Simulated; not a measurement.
# LiPd: bands on a fine mesh, and optics

Aim: levels on a fine mesh, and what follows from them: optical spectra of independent particles, band edges or the Fermi surface. Runs: cell and atoms relaxed (PAW); reference run (PAW and LAPW).

Computed with an electronic-structure code (DFT LDA, frozen-core PAW and all-electron LAPW, scalar-relativistic unless said, unless a step's input says otherwise).

1 further run of the same task is left out (it didn't finish).

**1. The system as given**

It takes space group P-6m2 (No. 187, hexagonal). The conventional cell has a = 2.767 Å, b = 2.767 Å, c = 4.131 Å, α = 90.00°, β = 90.00°, γ = 120.00°. Li (site symmetry -6m2) has 6 Pd at 2.61 Å and 6 Li at 2.77 Å as nearest neighbours. Pd (site symmetry -6m2) is surrounded by 6 Li at 2.61 Å and 6 Pd at 2.77 Å.

Structure file:

```
Li Pd
1.0
     2.76730    0.00000    0.00000
    -1.38365    2.39655    0.00000
     0.00000    0.00000    4.13060
Li Pd
1 1
Cartesian
  0.0000 0.0000 0.0000
  0.0000 1.5977 2.0653
```

Cartesian axes are those of the input's lattice vectors. The structure goes back to a database entry.

**2. Cell and atoms relaxed, PAW**

File input.yaml:

```yaml
crystal:
  lattice:
    - [2.7673, 0.0, 0.0]
    - [-1.38365, 2.3965520999, 0.0]
    - [0.0, 0.0, 4.1306]
  atoms:
    - { symbol: Li, position: [0.0, 0.0, 0.0] }
    - { symbol: Pd, position: [0.333333333333, 0.666666666667, 0.5] }
kpoints:
  mp_grid: { grid: [14, 14, 8] }
scf:
  occupations: { method: fermi_dirac, width: 0.1 }
hamiltonian:
  xc: lda
  pseudopotentials: { kind: paw }
relax:
  f_tol: 0.002
  max_steps: 80
  cell: {}
output:
  forces: true
  stress: true
  write_density: true
  write_potential: true
  elf: true
  volumetric_format: npy
```

Command:

```sh
$ dft run input.yaml --threads 1 --pin off --max-ram 3072MiB --backend cpu --events-out ev --progress --plain --runs-dir out
```

The program printed, cut to the lines that bear on the results:

```text
[...]
Pseudopotentials: kind: paw
Pseudopotential: Li, paw, valence charge 3, recommended cutoff 420 eV (normal), Li.paw
Pseudopotential: Pd, paw, valence charge 18, recommended cutoff 420 eV (normal), Pd.paw
Functional definition: SPW92
[...]
Crystal: 2 atoms, lattice volume = 27.394 Å³
Basis set: ecut = 420 eV, 553 PW (Γ)
Bands: 15, of which v1, the nominal top of the filled ones, is band 11 counted from 1 (10 counted from 0)
Symmetry: 12 space group operations
Space group: P-6m2 (ITA 187), of the structure as read, at distance tolerance 3.0e-5 Å
k-points: 120 of 1568 (time reversal used)
[...]
SCF iter   1: F=—  HF=-7047.101820 eV  |F-HF|=—  |Δ(HF+E_count)|=         —  Δρ=1.06e-2  dr2=2.39e-2  ethr=1.77e-3  ⟨swp⟩=5.1  Hψ=9420  notcnv=0
[...]
relax step   1: F+E_penalty+E_count = -7047.09210581 eV  Δ(F+E_penalty+E_count) = +0.000e0 eV  max|allowed force component| = 1.388e-17 eV/Å  Δτ_max = 0.0000 Å  P = -5.340 GPa  Ω = 27.394 Å³  (6 SCF iters, dr2 threshold 1.00e-7 eV, accepted)
[...]
relax step   2: F+E_penalty+E_count = -7047.11408499 eV  Δ(F+E_penalty+E_count) = -2.198e-2 eV  max|allowed force component| = 5.262e-17 eV/Å  Δτ_max = 0.0000 Å  P = +2.426 GPa  Ω = 25.478 Å³  energy of the carried Pulay correction = +2.149e-4 eV  (6 SCF iters, dr2 threshold 2.00e-7 eV, accepted)
[...]
relax step   3: F+E_penalty+E_count = -7047.11966870 eV  Δ(F+E_penalty+E_count) = -5.584e-3 eV  max|allowed force component| = 8.558e-17 eV/Å  Δτ_max = 0.0000 Å  P = -0.402 GPa  Ω = 26.025 Å³  energy of the carried Pulay correction = +1.507e-4 eV  (6 SCF iters, dr2 threshold 2.00e-7 eV, accepted)
[...]
SCF iter   6: F=-7047.119806 eV  HF=-7047.119806 eV  |F-HF|=3.64e-12  |Δ(HF+E_count)|=  7.09e-11  Δρ=2.02e-7  dr2=4.23e-12  ethr=1.71e-12  ⟨swp⟩=3.1  Hψ=7828  notcnv=0
[...]
```

**3. More of the same log: cell and atoms relaxed by PAW**

The log, continued, cut to the lines that bear on the results:

```text
relax step   4: F+E_penalty+E_count = -7047.11980586 eV  Δ(F+E_penalty+E_count) = -1.372e-4 eV  max|allowed force component| = 3.816e-17 eV/Å  Δτ_max = 0.0000 Å  P = -0.057 GPa  Ω = 25.937 Å³  energy of the carried Pulay correction = +1.604e-4 eV  (6 SCF iters, dr2 threshold 2.00e-7 eV, accepted)
[...]
relax step   5: F+E_penalty+E_count = -7047.11981433 eV  Δ(F+E_penalty+E_count) = -8.477e-6 eV  max|allowed force component| = 4.857e-17 eV/Å  Δτ_max = 0.0000 Å  P = -0.001 GPa  Ω = 25.919 Å³  energy of the carried Pulay correction = +1.624e-4 eV  (6 SCF iters, accepted)
[...]
relax step   6: F+E_penalty+E_count = -7047.11963590 eV  Δ(F+E_penalty+E_count) = +1.784e-4 eV  max|allowed force component| = 5.782e-17 eV/Å  Δτ_max = 0.0000 Å  P = +0.005 GPa  Ω = 25.919 Å³  stress off target by 7.12e-3 GPa  SCF on the basis re-selected at this cell (its energy is not [...]
       -0.000000       0.007117      -0.000000
       -0.000000      -0.000000       0.002205
  P = ⅓ Tr σ = 0.0055 GPa (0.055 kbar)
--- Band table (eV; the first three rows and the last of 120) ---
  k-point 0: bands = ["-71.5572", "-37.3209", "-37.1597", "-37.1597", "-32.0039", "6.2684", "8.3746", "9.7459", "9.7459", "11.4519", "11.4519", "13.5884", "20.5694", "29.3966", "29.3966"]
[...]
--- Relaxed structure (5 steps of the walk, 5 accepted, 1 SCFs on fresh bases) ---
  F+E_penalty+E_count = -7047.11963590 eV   max|allowed force component| = 5.782e-17 eV/Å   (the final SCF, on the basis selected at the relaxed cell)
  cell:  # Å, volume = 25.9187 Å³
    - [2.7090443271153895, -6.467678935621981e-18, 2.121579068086906e-33]
    - [-1.3545221635576947, 2.3461012072600482, 3.6825375303477252e-34]
    - [3.166767064874205e-33, 2.4630410504577146e-33, 4.078024049047052]
  atoms:
    - { symbol: Li, position: [2.0816681711721685e-17, 3.700743415416347e-17, -2.3738919364399497e-66] }
    - { symbol: Pd, position: [0.3333333333333333, 0.6666666666666666, 0.49999999999999994] }
```

Run time: 27 s. Hardware: 1 thread of Arm Neoverse V1, shared host; peak memory 0.34 GiB.

Step by step:

```csv
step,energy from step 1 (eV/cell),largest force component (eV/Å),pressure (GPa),volume (Å³)
1,0.0000,0.0000,-5.34,27.39
2,-0.0220,0.0000,2.43,25.48
3,-0.0276,0.0000,-0.40,26.02
4,-0.0277,0.0000,-0.06,25.94
5,-0.0277,0.0000,0.00,25.92
6,-0.0275,0.0000,0.01,25.92
```

Step 1 is the start. Step 6 repeats the geometry before on a plane-wave basis chosen anew for that cell, so the energy can jump there without any move; the table keeps such jumps.

| input's cell | before | after | change |
| --- | --- | --- | --- |
| a (Å) | 2.767 | 2.709 | -2.1 % |
| b (Å) | 2.767 | 2.709 | -2.1 % |
| c (Å) | 4.131 | 4.078 | -1.3 % |
| volume (Å³/atom) | 13.70 | 12.96 | -5.4 % |

**4. Reference run, fine mesh, PAW**

File input.yaml:

```yaml
crystal:
  lattice:
    - [2.70904432712, 0.0, 0.0]
    - [-1.35452216356, 2.34610120726, 0.0]
    - [0.0, 0.0, 4.07802404905]
  atoms:
    - { symbol: Li, position: [0.0, 0.0, 0.0] }
    - { symbol: Pd, position: [0.333333333333, 0.666666666667, 0.5] }
kpoints:
  mp_grid: { grid: [14, 14, 8] }
scf:
  occupations: { method: fermi_dirac, width: 0.1 }
hamiltonian:
  xc: lda
  pseudopotentials: { kind: paw }
output:
  forces: true
  stress: true
  eigenvalues: true
  eigenstates:
    nscf_kmesh: { grid: [24, 24, 16] }
    de_dk: true
    e_range: [-14, 14]
  optics:
    e_range: [0, 20]
    de: 0.2
    sigma: 0.1
    bands: { spectra_wanted_up_to: 20 }
    nscf_kmesh: { grid: [24, 24, 16] }
    drude_damping: 0.1
checkpoint:
  write: ck
  write_wavefunctions: false
```

Command:

```sh
$ dft run input.yaml --threads 1 --pin off --max-ram 3072MiB --backend cpu --events-out ev --progress --plain --runs-dir out
```

The program printed:

```text
Engine: dft
[... 4 set-up lines as earlier in the session ...]
  exchange = slater_x
  correlation = pw_c
Crystal: 2 atoms, lattice volume = 25.919 Å³
Basis set: ecut = 420 eV, 523 PW (Γ)
Bands: 15, of which v1, the nominal top of the filled ones, is band 11 counted from 1 (10 counted from 0)
[... 2 set-up lines as earlier in the session ...]
k-points: 120 of 1568 (time reversal used)
Non-local potential: Li, projectors of the file, l = 0: 3, l = 1: 2, l = 2: 1
Non-local potential: Pd, projectors of the file, l = 0: 2, l = 1: 2, l = 2: 2, l = 3: 1
PAW form: soft (Blöchl's): semilocal exchange-correlation on the pseudo side does not see the compensation charge
PAW frozen core: Pd, regenerated for the run's functional, and the local potential with it (the file was generated under x = pbe(κ = 0.804, μ = 0.2195149727645171), c = pbe(β = 0.06672455060314922))
PAW one-centre angular grid: Li, 110 points (default); XC on 64 Gauss nodes
PAW one-centre angular grid: Pd, 590 points (default); XC on 64 Gauss nodes
Initial density: superposition of atomic densities (neutral atoms: chi_scale 0, normalization atom), corrected by the library's trained network
Initial wavefunctions: pseudopotential atomic-orbital guess
Functional: x = slater, c = lda
SCF iter   1: F=—  HF=-7047.129514 eV  |F-HF|=—  |Δ(HF+E_count)|=         —  Δρ=1.08e-2  dr2=2.25e-2  ethr=1.77e-3  ⟨swp⟩=5.0  Hψ=9543  notcnv=0
preconditioner: auto → none  [metal: Δε(μ)=0.042 eV  Ē_g=10.720 eV  σ=0.100 eV  W_gap=0.11  n_scr=2 (ndim 8)  ℏωp=24.2 eV  f_vac=0.000  D(μ)=0.50/eV (n_scr^D=2)  sad-step TF]
SCF iter   2: F=—  HF=-7047.121501 eV  |F-HF|=—  |Δ(HF+E_count)|=   8.01e-3  Δρ=5.10e-3  dr2=4.86e-3  ethr=1.07e-4  ⟨swp⟩=1.7  Hψ=2967  notcnv=0
SCF iter   3: F=—  HF=-7047.119644 eV  |F-HF|=—  |Δ(HF+E_count)|=   1.86e-3  Δρ=4.81e-4  dr2=4.34e-5  ethr=2.31e-5  ⟨swp⟩=2.6  Hψ=2492  notcnv=0
SCF iter   4: F=—  HF=-7047.119638 eV  |F-HF|=—  |Δ(HF+E_count)|=   5.38e-6  Δρ=1.03e-4  dr2=1.94e-6  ethr=2.07e-7  ⟨swp⟩=2.3  Hψ=2402  notcnv=0
SCF iter   5: F=—  HF=-7047.119636 eV  |F-HF|=—  |Δ(HF+E_count)|=   2.53e-6  Δρ=1.18e-5  dr2=1.48e-8  ethr=9.26e-9  ⟨swp⟩=2.1  Hψ=2480  notcnv=0
SCF iter   6: F=—  HF=-7047.119636 eV  |F-HF|=—  |Δ(HF+E_count)|=   9.68e-9  Δρ=1.01e-6  dr2=9.75e-11  ethr=7.04e-11  ⟨swp⟩=2.6  Hψ=3199  notcnv=0
SCF iter   7: F=-7047.119636 eV  HF=-7047.119636 eV  |F-HF|=9.09e-13  |Δ(HF+E_count)|=  5.37e-11  Δρ=1.26e-7  dr2=1.93e-12  ethr=1.00e-12  ⟨swp⟩=5.1  Hψ=6801  notcnv=0
SCF 1 converged in 7 iterations: F = -7047.119636 eV  dr2 = 1.93e-12
NSCF: frozen V_eff on 549 k-points
Optics k sum: 0 of 549 k-points
[...]
NSCF: frozen V_eff on 549 k-points
output.optics: what the bands over the 28 summed would add to eps1, eps2 and the energy-loss function is held between a lower and an upper bound (5 Lanczos steps). eps1, eps2 and their loss function (loss_summed_bands) are given on every row as the summed bands alone make them. Along an axis, on a row where the two bounds hold the loss function to about 1 % of the greater of itself and 0.5 % of |1/eps|, its cell (loss_completed) is given, with the completed eps1 and eps2 that it is formed of (a cell that is left empty reads nan in the table and null in the record). The two bounds hold it so along every axis on all 100 rows up to 20.000 eV. The run works to bound the rows up to 20.000 eV and no higher ones: a peak of the loss function over that energy may be left empty with no warning. To have the run work for it, set output.optics.bands.spectra_wanted_up_to to a higher energy. perfect_screening_sum, loss_f_sum_n_eff and, beside carriers, perfect_screening_limit are those of loss_summed_bands: over the bounded function the two sums would run over rows that are not all bounded, and lack what the bands left out lay past the top of the energy grid. Bounded is said of the bands left out alone, which are those that the basis at basis.ecutwfc holds: it says nothing of that cutoff, of the k-point mesh, of what the sum inside its cells errs by (eps2_relative_error), of the factors of all_electron_strengths, nor of how far the SCF is converged. The bands left out are taken at the k-points, and what their mean over the points' cells stands off that by is in neither bound: the run's estimate of it, which the test of a row counts in, is 0.03 % of |eps| at the most among the values given; where the mean stood off by over 0.5 % the points' spread read 0.1 to 3 times that
SCF converged after 7 iterations
Free energy (F): -7047.119636 eV
Harris-Foulkes:  -7047.119636 eV  (|F-HF|=9.09e-13)
Internal energy: -7047.103628 eV  (E = F + TS)
E sigma→0 (E₀):  -7047.111632 eV
Entropy (-TS):   -0.016008 eV (-8.004 meV/atom)
Fermi energy:    12.566544 eV
--- Per-component energies (eV) ---
  E_band       = -324.002516
  E_kinetic    = 539.111299
  E_local      = -2656.290804  (includes V_loc(G=0)·N_el)
  E_nonlocal   = 189.398771
  E_hartree    = 1087.360113
  E_xc         = -179.451313
  E_vxc        = -226.675544  (∫ρ·V_xc dr)
  E_paw        = -3641.700773  (= ΣΔE_a)
  E_vpaw       = -344.266660  (= ΣTr[D̂ρ^β])
  E_aug_tail   = 0.000220  (compensation charges beyond the density's cutoff)
  E_ewald      = -2386.211875
  E_core_change = 0.680734  (= ΣΔE_core)
  E_smearing   = -0.016008  (= −TS)
  E_closure    = 0.000000  (closes the sum)
  Σ components = -7047.119636   (vs F -7047.119636, Δ=0.00e0)
--- Forces (eV/Å), atoms counted from 1 ---
  atom   1  Li     0.00000000    -0.00000000     0.00000000
  atom   2  Pd    -0.00000000     0.00000000     0.00000000
  max |Σ_I F_I| component: 3.35e-17 eV/Å
--- Stress (GPa, compression-positive) ---
        0.007109      -0.000000       0.000000
       -0.000000       0.007109       0.000000
        0.000000       0.000000       0.002205
  P = ⅓ Tr σ = 0.0055 GPa (0.055 kbar)
--- Band table (eV; the first three rows and the last of 120) ---
  k-point 0: bands = ["-71.5572", "-37.3209", "-37.1597", "-37.1597", "-32.0039", "6.2684", "8.3746", "9.7459", "9.7459", "11.4519", "11.4519", "13.5884", "20.5694", "29.3966", "29.3966"]
  k-point 1: bands = ["-71.5572", "-37.3217", "-37.1597", "-37.1597", "-32.0028", "6.3170", "8.4529", "9.7481", "9.7481", "11.4437", "11.4437", "13.1505", "21.1895", "29.4050", "29.4050"]
  k-point 2: bands = ["-71.5572", "-37.3236", "-37.1597", "-37.1597", "-32.0004", "6.4313", "8.7121", "9.7534", "9.7534", "11.4241", "11.4241", "12.1668", "22.7106", "29.3882", "29.3882"]
  k-point 119: bands = ["-71.5059", "-37.4509", "-37.3941", "-37.2656", "-31.9432", "8.8899", "9.1482", "9.5036", "9.8983", "10.8134", "15.3796", "18.3835", "18.3964", "19.8205", "21.1864"]
--- Fermi surface from the table of eigenstates, both spin states counted (twice the sheets' area in a run without spin) ---
  How far the three rows differ hints at the mesh's error and does not bound it.
  reading                E - E_F (eV)   area (Å⁻²)  resistivity times mean free path along x, y, z (Ω·m²), under one mean free path over the surface
  by tetrahedra               -0.0254       30.748  7.3686e-16  7.3686e-16  3.2992e-15
  by the states' slopes       -0.0149       30.817  7.3979e-16  7.3979e-16  3.1187e-15
  on every second point        0.0085       26.121  8.8391e-16  8.8391e-16  3.3269e-15
```

Wall time 7.8 min (1 thread of Arm Neoverse V1, shared host); peak memory 1.2 GiB.

Dielectric function (mesh 24×24×16, lines of 0.1 eV; smoothed further over energy, so single values depart from the program's file; independent particles, no excitons); n, R and the loss function are for light polarised along x:

```csv
E (eV),Re εxx,Im εxx,Re εzz,Im εzz,n,R,loss
1.0,-57.48,21.75,3.89,5.87,1.41,0.914,0.006
1.8,-15.02,9.90,11.00,3.77,1.22,0.773,0.031
2.6,-6.62,7.28,14.79,21.55,1.27,0.621,0.075
3.4,-3.44,6.11,-2.65,18.27,1.34,0.500,0.124
4.2,-2.72,5.16,-4.13,9.39,1.25,0.465,0.152
5.0,-2.27,3.92,-3.48,5.50,1.06,0.445,0.191
5.8,-1.85,2.67,-1.99,3.62,0.84,0.435,0.253
6.6,-0.77,1.82,-1.79,2.14,0.78,0.314,0.466
7.4,-0.06,1.28,-0.06,1.52,0.78,0.186,0.777
8.2,0.73,1.42,0.53,1.73,1.08,0.092,0.556
9.0,1.16,1.93,0.69,2.16,1.31,0.109,0.381
9.8,0.69,1.75,0.30,1.71,1.13,0.120,0.494
10.6,0.86,1.50,1.02,1.62,1.14,0.091,0.502
11.4,0.93,1.70,0.88,1.68,1.20,0.102,0.452
12.2,0.77,1.50,1.09,1.32,1.11,0.096,0.529
13.0,0.90,1.47,1.88,1.76,1.15,0.086,0.494
13.8,1.00,1.16,1.27,2.49,1.12,0.059,0.496
14.6,1.27,1.42,0.78,1.94,1.26,0.071,0.392
15.4,0.95,1.24,0.98,2.18,1.12,0.067,0.509
16.2,1.40,1.35,0.24,1.77,1.29,0.065,0.356
17.0,1.23,1.47,0.42,1.24,1.25,0.075,0.401
17.8,1.47,1.70,0.65,1.23,1.36,0.087,0.336
18.6,0.50,2.14,0.56,1.07,1.16,0.158,0.443
19.4,0.75,1.63,0.82,1.09,1.13,0.106,0.505
```

Sheets of the Fermi surface:

```csv
spin,band,filled share of the zone,states (1/eV/cell),mean speed (10⁶ m/s),area (1/Å²)
both,10,0.991,0.239,0.25,1.89
both,11,0.465,0.324,1.01,10.30
both,12,0.044,0.139,0.67,2.93
```

(Part 1 of 2 ends here.)
